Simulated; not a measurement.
Before relaxation, clean slab, lower half held (ZrO₂, P4_2/nmc (No. 137), (0 0 1) face):

```xyz
12
Lattice="3.6015 0.0000 0.0000 0.0000 3.6015 0.0000 0.0000 0.0000 26.4275" Properties=species:S:1:pos:R:3 pbc="T T T"
O     0.0000    1.8007    8.5000
O     1.8007    0.0000    9.0565
Zr    1.8007    1.8007   10.0853
O     0.0000    1.8007   11.1141
O     1.8007    0.0000   11.6706
Zr    0.0000    0.0000   12.6994
O     0.0000    1.8007   13.7281
O     1.8007    0.0000   14.2846
Zr    1.8007    1.8007   15.3134
O     0.0000    1.8007   16.3422
O     1.8007    0.0000   16.8987
Zr    0.0000    0.0000   17.9275
```

The calculation used DFT r2SCAN, scalar-relativistic, plane waves, PAW. Settings: cutoff 500 eV, Γ-centred mesh 7×7×1 on the computed 12-atom cell, Gaussian smearing of 0.05 eV; no spin polarisation. The cell repeats along c with a dipole correction in the vacuum.

Atoms 1, 2, 3, 4, 5, 6 (counted from 1) are held. The cell is fixed. Force threshold 0.03 eV/Å.

Task: Where does it end?

Result: The energy falls by 0.434 eV in 7 steps, to:

```xyz
12
Lattice="3.6015 0.0000 0.0000 0.0000 3.6015 0.0000 0.0000 0.0000 26.4275" Properties=species:S:1:pos:R:3 pbc="T T T"
O     0.0000    1.8007    8.5000
O     1.8007    0.0000    9.0565
Zr    1.8007    1.8007   10.0853
O     0.0000    1.8007   11.1141
O     1.8007    0.0000   11.6706
Zr    0.0000    0.0000   12.6994
O     0.0000    1.8007   13.8887
O     1.8007    0.0000   14.3026
Zr    1.8007    1.8007   15.2714
O     0.0000    1.8007   16.5069
O     1.8007    0.0000   16.8452
Zr    0.0000    0.0000   17.7661
```

The reference crystal is a form of ZrO2, which isn't its usual structure.

Cost: 1 run of about 4.4 core-minutes, on Intel Xeon 6975P-C (Granite Rapids) (shared hosts).